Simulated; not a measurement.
# TaS2: energy over volume and cell shape, part 2 of 3

How does the energy of TaS2 (P6_3/mmc, No. 194; 6 atoms in the cell) change over two coordinates at once? A grid of runs gives the map.

DFT PBEsol+D3(BJ), scalar-relativistic, plane waves, PAW. The steps go on from the part before.

## Step 4: Second relaxation

input.yaml reads:

```yaml
crystal:
  lattice:
    - [3.2571063264, 0.0, 0.0]
    - [-1.6285531632, 2.8207368215, 0.0]
    - [0.0, 0.0, 11.2575342995]
  atoms:
    - { symbol: Ta, position: [0.0, 0.0, 0.25] }
    - { symbol: Ta, position: [0.0, 0.0, 0.75] }
    - { symbol: S, position: [0.3333333333, 0.6666666667, 0.1113394182] }
    - { symbol: S, position: [0.6666666667, 0.3333333333, 0.6113394182] }
    - { symbol: S, position: [0.3333333333, 0.6666666667, 0.3886605818] }
    - { symbol: S, position: [0.6666666667, 0.3333333333, 0.8886605818] }
basis:
  ecutwfc: 420
kpoints:
  mp_grid: { grid: [12, 12, 4] }
hamiltonian:
  xc: pbesol
  pseudopotentials: { kind: paw }
  dispersion: d3bj
scf:
  occupations: { method: gaussian, width: 0.1 }
output:
  forces: true
  stress: true
  eigenvalues: true
  write_density: true
  write_potential: true
  elf: true
  volumetric_format: npy
relax:
  adjacent_minimum: "off"
  f_tol: 0.005
  max_steps: 80
  cell: { stress_tol: 0.05 }
```

Launch:

```bash
$ dft run input.yaml --threads 4 --pin off --max-ram 8192MiB --backend cpu --events-out ev --progress --plain --runs-dir out
```

Log:

```text
Warning: RAYON_NUM_THREADS=4 ignored (pool sized by the plan → 4); use --threads N
[... 7 set-up lines as earlier in the session ...]
Crystal: 6 atoms, lattice volume = 103.428 Å³
Basis set: ecut = 420 eV, 2077 PW (Γ), exchange–correlation on 48×48×160 points (8 copies of the dense FFT grid, shifted against one another)
Bands: 31, of which v1, the nominal top of the filled ones, is band 25 counted from 1 (24 counted from 0)
[... 1 set-up line as earlier in the session ...]
Space group: P63/mmc (ITA 194), of the structure as read, at distance tolerance 4.7e-5 Å
k-points: 57 of 576
[... 10 set-up lines as earlier in the session ...]
SCF iter   1: F=—  HF=-23161.730170 eV  |F-HF|=—  |Δ(HF+E_count)|=         —  Δρ=8.11e-3  dr2=1.20e-1  ethr=1.77e-3  ⟨swp⟩=5.5  Hψ=7948  notcnv=0  defer=6
preconditioner: auto → Kerker (q_TF=auto, 2.417 Å⁻¹)  [metal: Δε(μ)=0.039 eV  Ē_g=8.443 eV  σ=0.100 eV  W_gap=0.22  n_scr=26 (ndim 8)  ℏωp=21.3 eV  f_vac=0.000  D(μ)=3.79/eV (n_scr^D=38)]
SCF iter   2: F=—  HF=-23161.717721 eV  |F-HF|=—  |Δ(HF+E_count)|=   1.24e-2  Δρ=4.31e-3  dr2=3.15e-2  ethr=2.39e-4  ⟨swp⟩=1.0  Hψ=2223  notcnv=0  defer=10
SCF iter   3: F=—  HF=-23161.714075 eV  |F-HF|=—  |Δ(HF+E_count)|=   3.65e-3  Δρ=4.96e-4  dr2=2.86e-4  ethr=6.30e-5  ⟨swp⟩=2.0  Hψ=2235  notcnv=0  defer=10
SCF iter   4: F=—  HF=-23161.714108 eV  |F-HF|=—  |Δ(HF+E_count)|=   3.31e-5  Δρ=1.27e-4  dr2=3.69e-5  ethr=5.71e-7  ⟨swp⟩=2.1  Hψ=2548  notcnv=0  defer=10
SCF iter   5: F=—  HF=-23161.714137 eV  |F-HF|=—  |Δ(HF+E_count)|=   2.92e-5  Δρ=3.74e-5  dr2=3.90e-6  ethr=7.39e-8  ⟨swp⟩=2.5  Hψ=2594  notcnv=0  defer=10
SCF iter   6: F=—  HF=-23161.714139 eV  |F-HF|=—  |Δ(HF+E_count)|=   1.14e-6  Δρ=9.20e-6  dr2=1.82e-7  ethr=7.81e-9  ⟨swp⟩=2.0  Hψ=2426  notcnv=0  defer=11
SCF iter   7: F=-23161.714139 eV  HF=-23161.714139 eV  |F-HF|=7.28e-11  |Δ(HF+E_count)|=   3.44e-8  Δρ=2.10e-6  dr2=5.70e-9  ethr=2.00e-10  ⟨swp⟩=14.0  Hψ=12681  notcnv=0
SCF 1 converged in 7 iterations: F = -23161.714139 eV  dr2 = 5.70e-9
relax step   1: F+E_penalty+E_count = -23161.71413863 eV  Δ(F+E_penalty+E_count) = +0.000e0 eV  max|allowed force component| = 1.441e-4 eV/Å  Δτ_max = 0.0000 Å  P = -0.010 GPa  Ω = 103.428 Å³  (7 SCF iters, dr2 threshold 1.00e-7 eV, accepted)
[... 2 set-up lines as earlier in the session ...]
iter 1 solved again at ethr=1.34e-7 eV; its pass at ethr=3.10e-3 eV (dr2=6.72e-5 eV) is discarded
SCF iter   1: F=—  HF=-23161.714117 eV  |F-HF|=—  |Δ(HF+E_count)|=         —  Δρ=2.36e-6  dr2=8.12e-9  ethr=1.34e-7  ⟨swp⟩=3.0  Hψ=12341  notcnv=0
eigensolver tolerance schedule: the retry pair's looser diagonalisation over-reported the residual by 8270.84 of it (diagonalisation noise at 0.56 of the residual, at the tolerance the schedule requests for it); recorded, not acted on — ethr = c·dr2/N_el stays at c = 1.0e-1
preconditioner: auto → Kerker (q_TF=auto, 2.417 Å⁻¹)  [metal: Δε(μ)=0.030 eV  Ē_g=8.504 eV  σ=0.100 eV  W_gap=0.17  n_scr=26 (ndim 8)  ℏωp=21.3 eV  f_vac=0.000  D(μ)=4.01/eV (n_scr^D=38)]
SCF iter   2: F=—  HF=-23161.714139 eV  |F-HF|=—  |Δ(HF+E_count)|=   2.17e-5  Δρ=1.55e-6  dr2=2.73e-9  ethr=1.62e-11  ⟨swp⟩=3.1  Hψ=4038  notcnv=0
SCF iter   3: F=—  HF=-23161.714139 eV  |F-HF|=—  |Δ(HF+E_count)|=  4.91e-10  Δρ=6.56e-7  dr2=6.81e-10  ethr=5.47e-12  ⟨swp⟩=1.0  Hψ=1783  notcnv=0
SCF iter   4: F=—  HF=-23161.714139 eV  |F-HF|=—  |Δ(HF+E_count)|=  9.82e-11  Δρ=3.43e-7  dr2=1.40e-10  ethr=1.36e-12  ⟨swp⟩=2.1  Hψ=2744  notcnv=0
iter 5 did not close the SCF: its close was put off for the readings that it lacked (scf_convergence_deferred on its scf_iter line)
SCF iter   5: F=-23161.714139 eV  HF=-23161.714139 eV  |F-HF|=7.28e-12  |Δ(HF+E_count)|=  2.18e-11  Δρ=1.08e-7  dr2=1.70e-11  ethr=1.00e-12  ⟨swp⟩=1.0  Hψ=1767  notcnv=0
iter 6 did not close the SCF: its close was put off for the readings that it lacked (scf_convergence_deferred on its scf_iter line)
SCF iter   6: F=-23161.714139 eV  HF=-23161.714139 eV  |F-HF|=7.28e-12  |Δ(HF+E_count)|=  1.46e-11  Δρ=3.03e-8  dr2=2.07e-12  ethr=1.00e-12  ⟨swp⟩=1.0  Hψ=1767  notcnv=0
iter 7 did not close the SCF: its close was put off for the readings that it lacked (scf_convergence_deferred on its scf_iter line)
SCF iter   7: F=-23161.714139 eV  HF=-23161.714139 eV  |F-HF|=7.28e-12  |Δ(HF+E_count)|=  1.46e-11  Δρ=7.34e-9  dr2=4.03e-14  ethr=1.00e-12  ⟨swp⟩=1.0  Hψ=1767  notcnv=0
iter 8 did not close the SCF: its close was put off for the readings that it lacked (scf_convergence_deferred on its scf_iter line)
SCF iter   8: F=-23161.714139 eV  HF=-23161.714139 eV  |F-HF|=1.09e-11  |Δ(HF+E_count)|=  3.64e-12  Δρ=1.57e-9  dr2=5.05e-15  ethr=1.00e-12  ⟨swp⟩=1.0  Hψ=1767  notcnv=0
SCF iter   9: F=-23161.714139 eV  HF=-23161.714139 eV  |F-HF|=0.00e0  |Δ(HF+E_count)|=    0.00e0  Δρ=4.91e-10  dr2=5.24e-16  ethr=1.00e-12  ⟨swp⟩=3.0  Hψ=5449  notcnv=0
SCF 2 converged in 9 iterations: F = -23161.714139 eV  dr2 = 5.24e-16
relax step   2: F+E_penalty+E_count = -23161.71413863 eV  Δ(F+E_penalty+E_count) = -8.113e-10 eV  max|allowed force component| = 1.597e-4 eV/Å  Δτ_max = 0.0000 Å  P = -0.010 GPa  Ω = 103.428 Å³  stress off target by 1.07e-2 GPa  SCF on the basis re-selected at this cell (its energy is not comparable with the rows above)  (9 SCF iters)
basis re-selected at this cell: Δ(F+E_penalty+E_count) = -8.113e-10 eV, ΔP = +0.000 GPa vs the last step (what re-selecting the basis moved, of the pressure what is left beyond the Pulay correction that the steps carried, after the strain that the cell walked since its last selection, with what the two solves' SCF thresholds leave and, on support functions, any second-order correction that the steps lacked; it is no measure of the basis error at this ecutwfc). This SCF's stress stands 1.07e-2 GPa from its target on what of the cell is left free (relax.cell.stress_tol is 5.00e-2 GPa) and its largest allowed force component is 1.60e-4 eV/Å (relax.f_tol is 5.00e-3 eV/Å): within both
SCF converged after 9 iterations
Free energy (F): -23161.714139 eV
Harris-Foulkes:  -23161.714139 eV  (|F-HF|=0.00e0)
Internal energy: -23161.694103 eV  (E = F + TS)
E sigma→0 (E₀):  -23161.704121 eV
Entropy (-TS):   -0.020036 eV (-3.339 meV/atom)
Fermi energy:    11.426948 eV
--- Per-component energies (eV) ---
  E_band       = -294.079574
  E_kinetic    = 1167.172247
  E_local      = -2370.928175  (includes V_loc(G=0)·N_el)
  E_nonlocal   = 149.583681
  E_hartree    = 887.042810
  E_xc         = -822.428464
  E_vxc        = -762.332801  (∫ρ·V_xc dr)
  E_paw        = -18882.592869  (= ΣΔE_a)
  E_vpaw       = -251.660427  (= ΣTr[D̂ρ^β])
  E_aug_tail   = 0.000281  (compensation charges beyond the density's cutoff)
  E_ewald      = -3287.704531
  E_disp       = -2.514173  (pairwise vdW)
  E_core_change = 0.675090  (= ΣΔE_core)
  E_smearing   = -0.020036  (= −TS)
  E_closure    = 0.000000  (closes the sum)
  Σ components = -23161.714139   (vs F -23161.714139, Δ=0.00e0)
--- Forces (eV/Å), atoms counted from 1 ---
  atom   1  Ta    -0.00000000    -0.00000000     0.00000000
  atom   2  Ta    -0.00000000     0.00000000     0.00000000
  atom   3  S     -0.00000000    -0.00000000    -0.00015969
  atom   4  S      0.00000000    -0.00000000    -0.00015969
  atom   5  S     -0.00000000    -0.00000000     0.00015969
  atom   6  S     -0.00000000    -0.00000000     0.00015969
  max |Σ_I F_I| component: 2.78e-17 eV/Å
--- Stress (GPa, compression-positive) ---
       -0.010080      -0.000000       0.000000
        0.000000      -0.010080       0.000000
        0.000000       0.000000      -0.010739
  P = ⅓ Tr σ = -0.0103 GPa (-0.103 kbar)
--- Band table (eV; the first three rows and the last of 57) ---
  k-point 0: bands = ["-56.2754", "-56.2754", "-22.8639", "-22.8634", "-22.6899", "-22.6899", "-22.6899", "-22.6899", "-3.3376", "-2.6845", "-1.9687", "-0.8253", "4.4410", "6.5296", "8.2283", "8.8944", "8.8944", "9.0010", "9.0010", "10.0758", "10.0758", "10.1698", "10.1698", "11.8079", "11.8342", "13.3171", "14.5036", "14.5036", "14.6633", "14.6633", "14.9422"]
  k-point 1: bands = ["-56.2754", "-56.2754", "-22.8638", "-22.8634", "-22.6899", "-22.6899", "-22.6898", "-22.6898", "-3.2780", "-2.8560", "-1.7351", "-0.9684", "4.6658", "6.0324", "8.8066", "8.9087", "8.9087", "8.9839", "8.9839", "10.0915", "10.0915", "10.1577", "10.1577", "10.8859", "12.5404", "13.2448", "14.5067", "14.5067", "14.6151", "14.6151", "14.9766"]
  k-point 2: bands = ["-56.2754", "-56.2754", "-22.8636", "-22.8636", "-22.6899", "-22.6899", "-22.6899", "-22.6899", "-3.1064", "-3.1064", "-1.3228", "-1.3228", "5.2589", "5.2589", "8.9449", "8.9449", "8.9449", "8.9449", "9.8335", "9.8335", "10.1264", "10.1264", "10.1264", "10.1264", "13.0041", "13.0041", "14.5409", "14.5409", "14.5409", "14.5409", "15.0298"]
  k-point 56: bands = ["-56.2534", "-56.2534", "-22.9859", "-22.9859", "-22.9389", "-22.9389", "-22.7753", "-22.7753", "-0.7777", "-0.7777", "-0.6665", "-0.6665", "5.8955", "5.8955", "6.3265", "6.3265", "6.9881", "6.9881", "7.8068", "7.8068", "8.4870", "8.4870", "9.4419", "9.4419", "12.2161", "12.2161", "14.0137", "14.0137", "15.2242", "15.2242", "17.0857"]
--- Relaxed structure (1 steps of the walk, 1 accepted, 1 SCFs on fresh bases) ---
  F+E_penalty+E_count = -23161.71413863 eV   max|allowed force component| = 1.597e-4 eV/Å   (the final SCF, on the basis selected at the relaxed cell)
  cell:  # Å, volume = 103.4279 Å³
    - [3.2571063264061144, 0.0, 0.0]
    - [-1.6285531632030572, 2.820736821494705, 0.0]
    - [0.0, 0.0, 11.2575342995]
  atoms:
    - { symbol: Ta, position: [0.0, 0.0, 0.24999999999999997] }
    - { symbol: Ta, position: [0.0, 0.0, 0.7499999999999999] }
    - { symbol: S, position: [0.3333333333333334, 0.6666666666666669, 0.1113394182] }
    - { symbol: S, position: [0.6666666666666667, 0.3333333333333334, 0.6113394182] }
    - { symbol: S, position: [0.3333333333333334, 0.6666666666666669, 0.3886605818] }
    - { symbol: S, position: [0.6666666666666667, 0.3333333333333334, 0.8886605818] }
```

It took 13 s on 4 threads of Arm Neoverse N1, shared host; peak memory 0.51 GiB.

Relaxation path:

| step | E - E(step 1) (eV/cell) | largest force component (eV/Å) | pressure (GPa) | volume (Å³) |
| --- | --- | --- | --- | --- |
| 1 | 0.0000 | 0.0001 | -0.01 | 103.43 |
| 2 | 0.0000 | 0.0002 | -0.01 | 103.43 |

Step 1 is the start. Step 2 repeats the geometry before it on a plane-wave basis chosen anew for that cell, so its energy need not be comparable with the rows above.

|  | before | after | change |
| --- | --- | --- | --- |
| a (Å) | 3.257 | 3.257 | 0.0 % |
| b (Å) | 3.257 | 3.257 | 0.0 % |
| c (Å) | 11.258 | 11.258 | 0.0 % |
| volume (Å³/atom) | 17.24 | 17.24 | 0.0 % |
| shortest distance (Å) | 2.444 | 2.444 | 0.0 % |
| space group (0.01 Å) | P6_3/mmc | P6_3/mmc | same |

The run keeps the 24 symmetry operations of the start, so it could not have lowered the symmetry.

Density in a lattice plane of the grid's cell (edges 3.26 and 11.26 Å, at 0.000 of the third edge), which holds Ta.

Ten even steps from ' ' (0.03 e/Å³) to '@' (3.75 e/Å³):
```
            
      ..    
    ......  
@@==      ==
%%@@..  ..@@
@@==      ==
    ......  
      ..    
            
            
            
      ..    
    ......  
@@==      ==
%%@@..  ..@@
@@==      ==
    ......  
      ..    
            
            
```
Columns run along the first of these edges and rows up along the second, over one cell in 6 and 20 even steps from the bottom left corner. Atoms in the plane (fractional): Ta at (0.00, 0.25), Ta at (0.00, 0.75).

ELF in the same plane.

Ten even steps from '0' (0.01) to '9' (0.77):
```
015751
149994
128982
873637
092329
972627
128982
149994
015751
001110
015751
149994
128982
972627
092329
873637
128982
149994
015751
000100
```
Columns run along the first of these edges and rows up along the second, over one cell in 6 and 20 even steps from the bottom left corner. Atoms in the plane (fractional): Ta at (0.00, 0.25), Ta at (0.00, 0.75).

Both are smooth fields of the valence electrons: close to the nuclei they are not physical.

Maxima of ELF outside the ion cores: 0.93 in the shell around S, 0.9 Å from S; 0.87 on the S–Ta line, 0.8 Å from S; 0.87 beside S, off the lines to its neighbours, 0.9 Å from S.

## Step 5: The zero of the map

input.yaml, as its differences from that of step 4:

```diff
@@ -15,3 +15,3 @@
 kpoints:
-  mp_grid: { grid: [12, 12, 4] }
+  mp_grid: { grid: [15, 15, 4] }
 hamiltonian:
@@ -21,3 +21,3 @@
 scf:
-  occupations: { method: gaussian, width: 0.1 }
+  occupations: { method: gaussian, width: 0.15 }
 output:
@@ -26,10 +26 @@
   eigenvalues: true
-  write_density: true
-  write_potential: true
-  elf: true
-  volumetric_format: npy
-relax:
-  adjacent_minimum: "off"
-  f_tol: 0.005
-  max_steps: 80
-  cell: { stress_tol: 0.05 }
```

Launch:

```bash
$ dft run input.yaml --threads 4 --pin off --max-ram 8192MiB --backend cpu --events-out ev --progress --plain --runs-dir out
```

Log (excerpt; [...] marks lines left out):

```text
Warning: RAYON_NUM_THREADS=4 ignored (pool sized by the plan → 4); use --threads N
[...]
[... 4 set-up lines as earlier in the session ...]
[...]
Crystal: 6 atoms, lattice volume = 103.428 Å³
[...]
  atom   3  S      0.00000000    -0.00000000    -0.01011013
  atom   4  S      0.00000000    -0.00000000    -0.01011013
  atom   5  S      0.00000000    -0.00000000     0.01011013
  atom   6  S      0.00000000     0.00000000     0.01011013
[...]
--- Stress (GPa, compression-positive) ---
        0.019580      -0.000000       0.000000
       -0.000000       0.019580       0.000000
        0.000000       0.000000       0.094847
  P = ⅓ Tr σ = 0.0447 GPa (0.447 kbar)
--- Band table (eV; the first three rows and the last of 81) ---
[...]
```

Wall time 6.9 s (4 threads of Arm Neoverse N1, shared host); peak memory 0.52 GiB.

## Step 6: Plan of the scan

The energy is mapped over volume and the cell's shape.

The axes are (1) volume per atom: 11 values from 15.169 to 19.307 Å³; (2) c/a of the conventional cell: 11 values from 3.064 to 3.899.

Nothing else is relaxed (fractional coordinates fixed). Energies count from the relaxed crystal. Points are written as (first, second).

Below, 8 of the grid's runs; all are launched alike.

## Step 7: Grid point (19.307 Å³, 3.215)

input.yaml, as its differences from that of step 5:

```diff
@@ -2,5 +2,5 @@
   lattice:
-    - [3.2571063264, 0.0, 0.0]
-    - [-1.6285531632, 2.8207368215, 0.0]
-    - [0.0, 0.0, 11.2575342995]
+    - [3.4650830115, 0.0, 0.0]
+    - [-1.7325415058, 3.0008499142, 0.0]
+    - [0.0, 0.0, 11.1405883903]
   atoms:
@@ -26 +26,5 @@
   eigenvalues: true
+  write_density: true
+  write_potential: true
+  elf: true
+  volumetric_format: npy
```

Launch:

```bash
$ dft run input.yaml --threads 4 --pin off --max-ram 8192MiB --backend cpu --events-out ev --progress --plain --runs-dir out
```

Log (excerpt; [...] marks lines left out):

```text
Warning: RAYON_NUM_THREADS=4 ignored (pool sized by the plan → 4); use --threads N
[...]
[... 4 set-up lines as earlier in the session ...]
[...]
Crystal: 6 atoms, lattice volume = 115.842 Å³
[...]
  atom   3  S     -0.00000000    -0.00000000     0.82811081
  atom   4  S      0.00000000     0.00000000     0.82811081
  atom   5  S     -0.00000000    -0.00000000    -0.82811081
  atom   6  S      0.00000000     0.00000000    -0.82811081
[...]
--- Stress (GPa, compression-positive) ---
      -16.873599       0.000000       0.000000
       -0.000000     -16.873599       0.000000
        0.000000       0.000000      -6.657933
  P = ⅓ Tr σ = -13.4684 GPa (-134.684 kbar)
--- Band table (eV; the first three rows and the last of 81) ---
[...]
```

Wall time 9.8 s (4 threads of Arm Neoverse N1, shared host); peak memory 0.55 GiB.

Density in a lattice plane of the grid's cell (edges 3.47 and 11.14 Å, at 0.000 of the third edge), which holds Ta.

Ten even steps from ' ' (0.02 e/Å³) to '@' (4.29 e/Å³):
```
                
                
                
%%++..      ..++
##@@::      ::@@
%%++..      ..++
                
                
                
                
                
                
                
%%++..      ..++
##@@::      ::@@
%%++..      ..++
                
                
                
                
```
Columns run along the first of these edges and rows up along the second, over one cell in 8 and 20 even steps from the bottom left corner. Atoms in the plane (fractional): Ta at (0.00, 0.25), Ta at (0.00, 0.75).

ELF in the same plane.

Values, 12 rows by 6 columns:
```
0.10 0.23 0.64 0.73 0.64 0.23
0.37 0.20 0.53 0.69 0.53 0.20
0.00 0.74 0.13 0.29 0.13 0.74
0.37 0.20 0.53 0.69 0.53 0.20
0.10 0.23 0.64 0.73 0.64 0.23
0.01 0.02 0.07 0.10 0.07 0.02
0.10 0.23 0.64 0.73 0.64 0.23
0.37 0.20 0.53 0.69 0.53 0.20
0.00 0.74 0.13 0.29 0.13 0.74
0.37 0.20 0.53 0.69 0.53 0.20
0.10 0.23 0.64 0.73 0.64 0.23
0.01 0.02 0.07 0.10 0.07 0.02
```
Columns run along the first of these edges and rows up along the second, over one cell in 6 and 12 even steps from the bottom left corner. Atoms in the plane (fractional): Ta at (0.00, 0.25), Ta at (0.00, 0.75).

Both are smooth fields of the valence electrons: close to the nuclei they are not physical.

Maxima of ELF outside the ion cores: 0.94 beside S, off the lines to its neighbours, 0.8 Å from S; 0.88 on the S–Ta line, 0.9 Å from S.

On the map this point reads 127 meV/atom.

## Step 8: The run at (18.479 Å³, 3.541)

input.yaml, as its differences from that of step 7:

```diff
@@ -2,5 +2,5 @@
   lattice:
-    - [3.4650830115, 0.0, 0.0]
-    - [-1.7325415058, 3.0008499142, 0.0]
-    - [0.0, 0.0, 11.1405883903]
+    - [3.3067648894, 0.0, 0.0]
+    - [-1.6533824447, 2.8637423986, 0.0]
+    - [0.0, 0.0, 11.7082624439]
   atoms:
```

Launch:

```bash
$ dft run input.yaml --threads 4 --pin off --max-ram 8192MiB --backend cpu --events-out ev --progress --plain --runs-dir out
```

Log (excerpt; [...] marks lines left out):

```text
Warning: RAYON_NUM_THREADS=4 ignored (pool sized by the plan → 4); use --threads N
[...]
[... 4 set-up lines as earlier in the session ...]
[...]
Crystal: 6 atoms, lattice volume = 110.874 Å³
[...]
  atom   3  S      0.00000000    -0.00000000     1.19671338
  atom   4  S      0.00000000    -0.00000000     1.19671338
  atom   5  S      0.00000000    -0.00000000    -1.19671338
  atom   6  S      0.00000000    -0.00000000    -1.19671338
[...]
--- Stress (GPa, compression-positive) ---
       -7.912451       0.000000       0.000000
       -0.000000      -7.912451       0.000000
        0.000000       0.000000     -12.789867
  P = ⅓ Tr σ = -9.5383 GPa (-95.383 kbar)
--- Band table (eV; the first three rows and the last of 81) ---
[...]
```

Run time: 9.9 s. Hardware: 4 threads of Arm Neoverse N1, shared host; peak memory 0.54 GiB.

Density in a lattice plane of the grid's cell (edges 3.31 and 11.71 Å, at 0.000 of the third edge), which holds Ta.

Values in e/Å³, 12 rows by 6 columns:
```
0.07 0.12 0.29 0.43 0.29 0.12
0.67 0.40 0.35 0.39 0.35 0.40
3.22 3.68 0.42 0.20 0.42 3.68
0.73 0.42 0.35 0.39 0.35 0.42
0.08 0.12 0.29 0.42 0.29 0.12
0.02 0.03 0.07 0.10 0.07 0.03
0.08 0.12 0.29 0.42 0.29 0.12
0.73 0.42 0.35 0.39 0.35 0.42
3.22 3.68 0.42 0.20 0.42 3.68
0.67 0.40 0.35 0.39 0.35 0.40
0.07 0.12 0.29 0.43 0.29 0.12
0.02 0.03 0.07 0.10 0.07 0.03
```
Columns run along the first of these edges and rows up along the second, over one cell in 6 and 12 even steps from the bottom left corner. Atoms in the plane (fractional): Ta at (0.00, 0.25), Ta at (0.00, 0.75).

ELF in the same plane.

Values, 12 rows by 6 columns:
```
0.09 0.25 0.67 0.77 0.67 0.25
0.29 0.18 0.53 0.69 0.53 0.18
0.02 0.71 0.19 0.30 0.19 0.71
0.29 0.19 0.53 0.69 0.53 0.19
0.09 0.25 0.67 0.77 0.67 0.25
0.01 0.02 0.07 0.10 0.07 0.02
0.09 0.25 0.67 0.77 0.67 0.25
0.29 0.19 0.53 0.69 0.53 0.19
0.02 0.71 0.19 0.30 0.19 0.71
0.29 0.18 0.53 0.69 0.53 0.18
0.09 0.25 0.67 0.77 0.67 0.25
0.01 0.02 0.06 0.09 0.06 0.02
```
Columns run along the first of these edges and rows up along the second, over one cell in 6 and 12 even steps from the bottom left corner. Atoms in the plane (fractional): Ta at (0.00, 0.25), Ta at (0.00, 0.75).

Both are smooth fields of the valence electrons: close to the nuclei they are not physical.

Maxima of ELF outside the ion cores: 0.93 in the shell around S, 0.8 Å from S; 0.87 on the S–Ta line, 0.8 Å from S.

That is 44 meV/atom from the zero.

## Step 9: The run at (15.169 Å³, 3.064)

input.yaml, as its differences from that of step 8:

```diff
@@ -2,5 +2,5 @@
   lattice:
-    - [3.3067648894, 0.0, 0.0]
-    - [-1.6533824447, 2.8637423986, 0.0]
-    - [0.0, 0.0, 11.7082624439]
+    - [3.2492049871, 0.0, 0.0]
+    - [-1.6246024936, 2.8138940609, 0.0]
+    - [0.0, 0.0, 9.954589319]
   atoms:
@@ -26,5 +26 @@
   eigenvalues: true
-  write_density: true
-  write_potential: true
-  elf: true
-  volumetric_format: npy
```

Launch:

```bash
$ dft run input.yaml --threads 4 --pin off --max-ram 8192MiB --backend cpu --events-out ev --progress --plain --runs-dir out
```

Log (excerpt; [...] marks lines left out):

```text
Warning: RAYON_NUM_THREADS=4 ignored (pool sized by the plan → 4); use --threads N
[...]
[... 4 set-up lines as earlier in the session ...]
[...]
Crystal: 6 atoms, lattice volume = 91.014 Å³
[...]
  atom   3  S     -0.00000000    -0.00000000    -3.11556654
  atom   4  S      0.00000000    -0.00000000    -3.11556654
  atom   5  S     -0.00000000     0.00000000     3.11556654
  atom   6  S      0.00000000    -0.00000000     3.11556654
[...]
--- Stress (GPa, compression-positive) ---
       19.486419      -0.000000       0.000000
       -0.000000      19.486419       0.000000
        0.000000       0.000000      40.042667
  P = ⅓ Tr σ = 26.3385 GPa (263.385 kbar)
--- Band table (eV; the first three rows and the last of 81) ---
[...]
```

Run time: 6.2 s. Hardware: 4 threads of Arm Neoverse N1, shared host; peak memory 0.49 GiB.

That is 246 meV/atom from the zero.

[end of part 2 of 3]
